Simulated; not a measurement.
**Nb5Ga3: one candidate structure**

Where does Nb5Ga3 go from the start given, structure listed in a database for this formula (P6_3/mcm, No. 193)?

Computed with an electronic-structure code (DFT PBE, scalar-relativistic, plane waves, PAW, unless a step's input says otherwise).

## 1. The system as given

It takes space group P6_3/mcm (No. 193, hexagonal). Conventional cell: a = 7.795 Å, b = 7.795 Å, c = 5.300 Å, α = 90.00°, β = 90.00°, γ = 120.00°. Nb (site symmetry 32) is surrounded by 2 Nb at 2.65 Å and 6 Ga at 2.74 Å. Nb (site symmetry m2m) has 5 Ga at 2.69 to 2.90 Å as nearest neighbours. Ga (site symmetry m2m) has 9 Nb at 2.69 to 2.90 Å as nearest neighbours.

As a file:

```cif
data_structure
_symmetry_space_group_name_H-M 'P6_3/mcm'
_symmetry_Int_Tables_number 193
_cell_length_a 7.7946
_cell_length_b 7.7946
_cell_length_c 5.3002
_cell_angle_alpha 90.000
_cell_angle_beta 90.000
_cell_angle_gamma 120.000
_cell_volume 278.88
loop_
_atom_site_label
_atom_site_type_symbol
_atom_site_symmetry_multiplicity
_atom_site_Wyckoff_symbol
_atom_site_fract_x
_atom_site_fract_y
_atom_site_fract_z
_atom_site_occupancy
Nb1 Nb 4 d 0.33333 0.66667 0.50000 1
Nb2 Nb 6 g 0.75552 0.00000 0.25000 1
Ga1 Ga 6 g 0.39538 0.00000 0.25000 1
```

## 2. Probe: one point at the start

The input, input.yaml:

```yaml
crystal:
  lattice:
    - [7.7946458054, 0.0, 0.0]
    - [-3.8973229027, 6.7503612809, 0.0]
    - [0.0, 0.0, 5.300213]
  atoms:
    - { symbol: Nb, position: [0.33333333, 0.66666667, 0.5] }
    - { symbol: Nb, position: [0.66666667, 0.33333333, 0.5] }
    - { symbol: Nb, position: [0.66666667, 0.33333333, 0.0] }
    - { symbol: Nb, position: [0.33333333, 0.66666667, 0.0] }
    - { symbol: Nb, position: [0.755521, 0.0, 0.25] }
    - { symbol: Nb, position: [0.0, 0.755521, 0.25] }
    - { symbol: Nb, position: [0.244479, 0.244479, 0.25] }
    - { symbol: Nb, position: [0.244479, 0.0, 0.75] }
    - { symbol: Nb, position: [0.0, 0.244479, 0.75] }
    - { symbol: Nb, position: [0.755521, 0.755521, 0.75] }
    - { symbol: Ga, position: [0.395381, 0.0, 0.25] }
    - { symbol: Ga, position: [0.0, 0.395381, 0.25] }
    - { symbol: Ga, position: [0.604619, 0.604619, 0.25] }
    - { symbol: Ga, position: [0.604619, 0.0, 0.75] }
    - { symbol: Ga, position: [0.0, 0.604619, 0.75] }
    - { symbol: Ga, position: [0.395381, 0.395381, 0.75] }
basis:
  ecutwfc: 420
kpoints:
  mp_grid: { grid: [3, 3, 4] }
hamiltonian:
  xc: pbe
scf:
  occupations: { method: gaussian, width: 0.1 }
  lower_state_search: "off"
output:
  forces: true
  stress: true
  eigenvalues: true
```

The run is started by

```sh
$ dft run input.yaml --threads 1 --pin off --max-ram 2560MiB --backend cpu --events-out ev --progress --plain --runs-dir out
```

Log, cut to the lines that bear on the results:

```text
[...]
SCF converged after 8 iterations
Free energy (F): -68224.918260 eV
[...]
E sigma→0 (E₀):  -68224.871033 eV
Entropy (-TS):   -0.094453 eV (-5.903 meV/atom)
Fermi energy:    15.566690 eV
[...]
--- Forces (eV/Å), atoms counted from 1 ---
  atom   1  Nb     0.00000000    -0.00000000     0.00000000
  atom   2  Nb    -0.00000000     0.00000000     0.00000000
  atom   3  Nb    -0.00000000     0.00000000     0.00000000
  atom   4  Nb     0.00000000    -0.00000000     0.00000000
  atom   5  Nb    -0.09477389     0.00000000     0.00000000
  atom   6  Nb     0.04738694    -0.08207659     0.00000000
  atom   7  Nb     0.04738694     0.08207659     0.00000000
  atom   8  Nb     0.09477389     0.00000000     0.00000000
[...]
--- Stress (GPa, compression-positive) ---
       -1.419575      -0.000000       0.000000
       -0.000000      -1.419575       0.000000
        0.000000       0.000000      -1.870059
  P = ⅓ Tr σ = -1.5697 GPa (-15.697 kbar)
--- Band table (eV; the first three rows and the last of 9) ---
[...]
```

Run time: 34 s. Hardware: 1 thread of Intel Xeon Platinum 8259CL at 2.50GHz (Skylake/Cascade Lake), shared host; peak memory 0.77 GiB.

The probe gives pressure -1.6 GPa, largest force 0.09 eV/Å, gap on this mesh none (metal). The gap decides the next run's mesh: 6×6×8 points.

## 3. The relaxation

Changes to input.yaml since step 2:

```diff
@@ -25,3 +25,3 @@
 kpoints:
-  mp_grid: { grid: [3, 3, 4] }
+  mp_grid: { grid: [6, 6, 8] }
 hamiltonian:
@@ -30,3 +30,2 @@
   occupations: { method: gaussian, width: 0.1 }
-  lower_state_search: "off"
 output:
@@ -35 +34,6 @@
   eigenvalues: true
+relax:
+  adjacent_minimum: "off"
+  f_tol: 0.01
+  max_steps: 80
+  cell: { stress_tol: 0.05 }
```

The run is started by

```sh
$ dft run input.yaml --threads 1 --pin off --max-ram 2560MiB --backend cpu --events-out ev --progress --plain --runs-dir out
```

Log:

```text
Warning: RAYON_NUM_THREADS=1 ignored (pool sized by the plan → 1); use --threads N
Engine: dft, x86_64-unknown-linux-gnu
Pseudopotentials: kind: paw
Pseudopotential: Nb, paw, valence charge 13, recommended cutoff 420 eV (normal), Nb.paw
Pseudopotential: Ga, paw, valence charge 13, recommended cutoff 420 eV (normal), Ga.paw
Functional definition: PBE
  parameter kappa = 0.804
  parameter beta = 0.06672455060314922
  exchange = pbe_x(kappa = kappa, mu = beta*pi^2/3)
  correlation = pbe_c(beta = beta)
Crystal: 16 atoms, lattice volume = 278.880 Å³
Basis set: ecut = 420 eV, 5435 PW (Γ), exchange–correlation on 108×108×72 points (8 copies of the dense FFT grid, shifted against one another)
Bands: 125, of which v1, the nominal top of the filled ones, is band 104 counted from 1 (103 counted from 0)
Symmetry: 24 space group operations
Space group: P63/mcm (ITA 193), of the structure as read, at distance tolerance 6.5e-5 Å
k-points: 35 of 288
Non-local potential: Nb, projectors of the file, l = 0: 3, l = 1: 2, l = 2: 2, l = 3: 1
Non-local potential: Ga, projectors of the file, l = 0: 2, l = 1: 2, l = 2: 3, l = 3: 1
PAW form: soft (Blöchl's): semilocal exchange-correlation on the pseudo side does not see the compensation charge
PAW one-centre angular grid: Nb, 590 points (default); XC on 64 Gauss nodes
PAW one-centre angular grid: Ga, 590 points (default); XC on 64 Gauss nodes
Initial density: superposition of atomic densities (neutral atoms: chi_scale 0, normalization atom), corrected by the library's trained network
Initial wavefunctions: pseudopotential atomic-orbital guess
Functional: x = pbe(κ = 0.804, μ = 0.2195149727645171), c = pbe(β = 0.06672455060314922)
SCF iter   1: F=—  HF=-68224.996363 eV  |F-HF|=—  |Δ(HF+E_count)|=         —  Δρ=3.88e-3  dr2=7.30e-2  ethr=1.77e-3  ⟨swp⟩=5.2  Hψ=16576  notcnv=0
preconditioner: auto → Kerker (q_TF=auto, 2.598 Å⁻¹)  [metal: Δε(μ)=0.001 eV  Ē_g=9.748 eV  σ=0.100 eV  W_gap=0.01  n_scr=82 (ndim 8)  ℏωp=25.2 eV  f_vac=0.000  D(μ)=14.64/eV (n_scr^D=148)]
SCF iter   2: F=—  HF=-68224.987967 eV  |F-HF|=—  |Δ(HF+E_count)|=   8.40e-3  Δρ=2.24e-3  dr2=2.23e-2  ethr=3.51e-5  ⟨swp⟩=1.0  Hψ=5054  notcnv=0  defer=1
SCF iter   3: F=—  HF=-68224.984088 eV  |F-HF|=—  |Δ(HF+E_count)|=   3.88e-3  Δρ=3.86e-4  dr2=1.10e-3  ethr=1.07e-5  ⟨swp⟩=2.0  Hψ=4980  notcnv=0  defer=1
SCF iter   4: F=—  HF=-68224.983901 eV  |F-HF|=—  |Δ(HF+E_count)|=   1.87e-4  Δρ=1.79e-4  dr2=1.23e-4  ethr=5.29e-7  ⟨swp⟩=2.0  Hψ=6256  notcnv=0  defer=1
SCF iter   5: F=—  HF=-68224.983839 eV  |F-HF|=—  |Δ(HF+E_count)|=   6.20e-5  Δρ=8.77e-5  dr2=2.15e-5  ethr=5.92e-8  ⟨swp⟩=2.0  Hψ=6238  notcnv=0  defer=1
SCF iter   6: F=—  HF=-68224.984319 eV  |F-HF|=—  |Δ(HF+E_count)|=   4.80e-4  Δρ=2.81e-5  dr2=2.74e-6  ethr=1.03e-8  ⟨swp⟩=2.0  Hψ=6199  notcnv=0  defer=1
SCF iter   7: F=—  HF=-68224.984318 eV  |F-HF|=—  |Δ(HF+E_count)|=   6.83e-7  Δρ=6.10e-6  dr2=1.26e-7  ethr=1.32e-9  ⟨swp⟩=2.0  Hψ=6267  notcnv=0  defer=1
SCF iter   8: F=-68224.984318 eV  HF=-68224.984318 eV  |F-HF|=1.96e-9  |Δ(HF+E_count)|=   1.61e-8  Δρ=9.42e-7  dr2=4.04e-9  ethr=4.81e-11  ⟨swp⟩=8.6  Hψ=15491  notcnv=0
SCF 1 converged in 8 iterations: F = -68224.984318 eV  dr2 = 4.04e-9
relax step   1: F+E_penalty+E_count = -68224.98431807 eV  Δ(F+E_penalty+E_count) = +0.000e0 eV  max|allowed force component| = 9.893e-2 eV/Å  Δτ_max = 0.0000 Å  P = -1.514 GPa  Ω = 278.880 Å³  (8 SCF iters, dr2 threshold 1.00e-7 eV, accepted)
[... 15 lines left out ...]
relax step   2: F+E_penalty+E_count = -68224.96189571 eV  Δ(F+E_penalty+E_count) = +2.242e-2 eV  max|allowed force component| = 1.436e-1 eV/Å  Δτ_max = 0.0372 Å  P = +2.856 GPa  Ω = 272.217 Å³  energy of the carried Pulay correction = +1.676e-3 eV  (7 SCF iters, dr2 threshold 1.60e-6 eV, rejected (line search))
[... 15 lines left out ...]
relax step   3: F+E_penalty+E_count = -68225.00781393 eV  Δ(F+E_penalty+E_count) = -2.350e-2 eV  max|allowed force component| = 4.136e-2 eV/Å  Δτ_max = 0.0225 Å  P = -0.016 GPa  Ω = 276.646 Å³  energy of the carried Pulay correction = +5.572e-4 eV  (9 SCF iters, accepted)
[... 11 lines left out ...]
relax step   4: F+E_penalty+E_count = -68225.00880033 eV  Δ(F+E_penalty+E_count) = -9.864e-4 eV  max|allowed force component| = 1.174e-3 eV/Å  Δτ_max = 0.0074 Å  P = +0.016 GPa  Ω = 276.750 Å³  energy of the carried Pulay correction = +5.312e-4 eV  (6 SCF iters, dr2 threshold 1.07e-7 eV, accepted)
[... 11 lines left out ...]
relax step   5: F+E_penalty+E_count = -68225.00883781 eV  Δ(F+E_penalty+E_count) = -3.748e-5 eV  max|allowed force component| = 2.116e-3 eV/Å  Δτ_max = 0.0003 Å  P = -0.010 GPa  Ω = 276.784 Å³  energy of the carried Pulay correction = +5.226e-4 eV  (6 SCF iters, dr2 threshold 1.47e-8 eV, accepted)
[... 11 lines left out ...]
relax step   6: F+E_penalty+E_count = -68225.00830154 eV  Δ(F+E_penalty+E_count) = +5.363e-4 eV  max|allowed force component| = 2.117e-3 eV/Å  Δτ_max = 0.0000 Å  P = -0.010 GPa  Ω = 276.784 Å³  stress off target by 1.58e-2 GPa  SCF on the basis re-selected at this cell (its energy is not comparable with the rows above)  (6 SCF iters)
basis re-selected at this cell: Δ(F+E_penalty+E_count) = +5.363e-4 eV, ΔP = +0.000 GPa vs the last step (what re-selecting the basis moved, of the pressure what is left beyond the Pulay correction that the steps carried, after the strain that the cell walked since its last selection, with what the two solves' SCF thresholds leave and, on support functions, any second-order correction that the steps lacked; it is no measure of the basis error at this ecutwfc). This SCF's stress stands 1.58e-2 GPa from its target on what of the cell is left free (relax.cell.stress_tol is 5.00e-2 GPa) and its largest allowed force component is 2.12e-3 eV/Å (relax.f_tol is 1.00e-2 eV/Å): within both
SCF converged after 6 iterations
Free energy (F): -68225.008302 eV
Harris-Foulkes:  -68225.008302 eV  (|F-HF|=1.46e-11)
Internal energy: -68224.939924 eV  (E = F + TS)
E sigma→0 (E₀):  -68224.974113 eV
Entropy (-TS):   -0.068378 eV (-4.274 meV/atom)
Fermi energy:    15.680635 eV
--- Per-component energies (eV) ---
  E_band       = -722.356626
  E_kinetic    = 4633.008092
  E_local      = -17727.033700  (includes V_loc(G=0)·N_el)
  E_nonlocal   = 3723.907709
  E_hartree    = 7317.905693
  E_xc         = -2175.794214
  E_vxc        = -2485.083799  (∫ρ·V_xc dr)
  E_paw        = -42644.266372  (= ΣΔE_a)
  E_vpaw       = -3502.965829  (= ΣTr[D̂ρ^β])
  E_aug_tail   = -0.000638  (compensation charges beyond the density's cutoff)
  E_ewald      = -21352.666495
  E_smearing   = -0.068378  (= −TS)
  E_closure    = 0.000000  (closes the sum)
  Σ components = -68225.008302   (vs F -68225.008302, Δ=0.00e0)
--- Forces (eV/Å), atoms counted from 1 ---
  atom   1  Nb     0.00000000     0.00000000     0.00000000
  atom   2  Nb    -0.00000000    -0.00000000    -0.00000000
  atom   3  Nb    -0.00000000    -0.00000000     0.00000000
  atom   4  Nb     0.00000000     0.00000000    -0.00000000
  atom   5  Nb     0.00211734     0.00000000     0.00000000
  atom   6  Nb    -0.00105867     0.00183367     0.00000000
  atom   7  Nb    -0.00105867    -0.00183367     0.00000000
  atom   8  Nb    -0.00211734     0.00000000    -0.00000000
  atom   9  Nb     0.00105867    -0.00183367    -0.00000000
  atom  10  Nb     0.00105867     0.00183367    -0.00000000
  atom  11  Ga    -0.00172525    -0.00000000     0.00000000
  atom  12  Ga     0.00086262    -0.00149411    -0.00000000
  atom  13  Ga     0.00086262     0.00149411    -0.00000000
  atom  14  Ga     0.00172525    -0.00000000    -0.00000000
  atom  15  Ga    -0.00086262     0.00149411     0.00000000
  atom  16  Ga    -0.00086262    -0.00149411     0.00000000
  max |Σ_I F_I| component: 3.69e-18 eV/Å
--- Stress (GPa, compression-positive) ---
       -0.015832       0.000000       0.000000
        0.000000      -0.015832       0.000000
        0.000000       0.000000       0.001198
  P = ⅓ Tr σ = -0.0102 GPa (-0.102 kbar)
--- Band table (eV; the first three rows and the last of 35) ---
  k-point 0: bands = ["-39.3181", "-39.2942", "-39.2942", "-39.2752", "-39.2741", "-39.2741", "-38.9807", "-38.9790", "-38.7349", "-38.7346", "-15.8814", "-15.8766", "-15.4880", "-15.4847", "-15.4524", "-15.4524", "-15.4007", "-15.4007", "-15.3898", "-15.3834", "-15.3834", "-15.3473", "-15.3410", "-15.3410", "-15.3174", "-15.3174", "-15.2515", "-15.2515", "-15.2036", "-15.1691", "-15.0383", "-15.0383", "-15.0343", "-15.0343", "-14.8681", "-14.8681", "-14.8653", "-14.8653", "-14.1176", "-14.1164", "1.5259", "1.5478", "1.5538", "1.5538", "1.5546", "1.5593", "1.5593", "1.5600", "1.5621", "1.5621", "1.5710", "1.5710", "1.5722", "1.5722", "1.5841", "1.5841", "1.5847", "1.6032", "1.6032", "1.6050", "1.6119", "1.6119", "1.6163", "1.6195", "1.6195", "1.6319", "1.6322", "1.6544", "1.6544", "1.6624", "6.5740", "8.5590", "8.5590", "9.4280", "9.4280", "9.9806", "11.1316", "11.9121", "11.9733", "11.9733", "12.3439", "12.3439", "12.4614", "13.2654", "13.2654", "13.4256", "13.4256", "13.6156", "13.7347", "13.8671", "13.8671", "13.9444", "13.9949", "14.3565", "14.3565", "14.4542", "14.4561", "14.4561", "14.5047", "14.5047", "14.7273", "15.5488", "15.5488", "15.6801", "15.6801", "15.6902", "16.4202", "16.4287", "16.7742", "16.7742", "16.8458", "17.4375", "17.4375", "17.5498", "17.5498", "17.9405", "17.9405", "17.9728", "17.9728", "18.5423", "18.6695", "18.7193", "18.7193", "18.9044", "19.0441"]
[... 3 lines left out ...]
--- Relaxed structure (5 steps of the walk, 4 accepted, 1 SCFs on fresh bases) ---
  F+E_penalty+E_count = -68225.00830154 eV   max|allowed force component| = 2.117e-3 eV/Å   (the final SCF, on the basis selected at the relaxed cell)
  cell:  # Å, volume = 276.7844 Å³
    - [7.776192645117339, 2.3934630620671077e-35, 0.0]
    - [-3.8880963225586695, 6.734380375393327, 0.0]
    - [0.0, 0.0, 5.285388230639399]
  atoms:
    - { symbol: Nb, position: [0.33333333333333337, 0.6666666666666667, 0.5000000000000001] }
    - { symbol: Nb, position: [0.6666666666666667, 0.33333333333333337, 0.5000000000000001] }
    - { symbol: Nb, position: [0.6666666666666667, 0.33333333333333337, 2.422456033857804e-35] }
    - { symbol: Nb, position: [0.33333333333333337, 0.6666666666666667, -2.422456033857804e-35] }
    - { symbol: Nb, position: [0.751732396693134, 4.8184184254565e-20, 0.25000000000000006] }
    - { symbol: Nb, position: [5.551115123125783e-17, 0.7517323966931341, 0.25000000000000006] }
    - { symbol: Nb, position: [0.248267603306866, 0.248267603306866, 0.25000000000000006] }
    - { symbol: Nb, position: [0.248267603306866, 4.8184184254565e-20, 0.7500000000000001] }
    - { symbol: Nb, position: [0.0, 0.248267603306866, 0.7500000000000001] }
    - { symbol: Nb, position: [0.751732396693134, 0.7517323966931341, 0.7500000000000001] }
    - { symbol: Ga, position: [0.39273990943091924, 4.8184184254565e-20, 0.25000000000000006] }
    - { symbol: Ga, position: [0.0, 0.39273990943091924, 0.25000000000000006] }
    - { symbol: Ga, position: [0.6072600905690808, 0.6072600905690808, 0.25000000000000006] }
    - { symbol: Ga, position: [0.6072600905690808, 4.8184184254565e-20, 0.7500000000000001] }
    - { symbol: Ga, position: [0.0, 0.6072600905690808, 0.7500000000000001] }
    - { symbol: Ga, position: [0.39273990943091924, 0.39273990943091924, 0.7500000000000001] }
```

It took 12 min on 1 thread of Intel Xeon Platinum 8259CL at 2.50GHz (Skylake/Cascade Lake), shared host; peak memory 1.2 GiB.

Relaxation path:

| step | energy from step 1 (eV/cell) | largest force component (eV/Å) | pressure (GPa) | volume (Å³) |
| --- | --- | --- | --- | --- |
| 1 | 0.0000 | 0.0989 | -1.51 | 278.88 |
| 2 | 0.0224 | 0.1436 | 2.86 | 272.22 |
| 3 | -0.0235 | 0.0414 | -0.02 | 276.65 |
| 4 | -0.0245 | 0.0012 | 0.02 | 276.75 |
| 5 | -0.0245 | 0.0021 | -0.01 | 276.78 |
| 6 | -0.0240 | 0.0021 | -0.01 | 276.78 |

Step 1 is the start. Step 6 repeats the geometry before it on a plane-wave basis chosen anew for that cell, so its energy need not be comparable with the rows above. Step 2 was tried and not accepted.

|  | before | after | change |
| --- | --- | --- | --- |
| a (Å) | 7.795 | 7.776 | -0.2 % |
| b (Å) | 7.795 | 7.776 | -0.2 % |
| c (Å) | 5.300 | 5.285 | -0.3 % |
| volume (Å³/atom) | 17.43 | 17.30 | -0.8 % |
| shortest distance (Å) | 2.650 | 2.643 | -0.3 % |
| space group (0.01 Å) | P6_3/mcm | P6_3/mcm | same |

Forces and stress were held to the start's 24 operations: a distortion of lower symmetry was not tested.

## 4. Results

Formation energies count from the elements, computed with the same settings in runs not shown here.

```
                          quantity                                                                       value
                              cell  a = 7.776 Å, b = 7.776 Å, c = 5.285 Å, α = 90.00°, β = 90.00°, γ = 120.00°
                       space group                                                          P6_3/mcm (No. 193)
                            volume                                                               17.30 Å³/atom
                   gap on the mesh                                                                none (metal)
formation energy from the elements                                                              -0.251 eV/atom
```

What this shows: The space group stayed P6_3/mcm, and from the first guess the volume went from 17.43 to 17.30 Å³/atom. With -0.25 eV/atom it lies under the elements, which doesn't yet make it stable against other compounds of them.
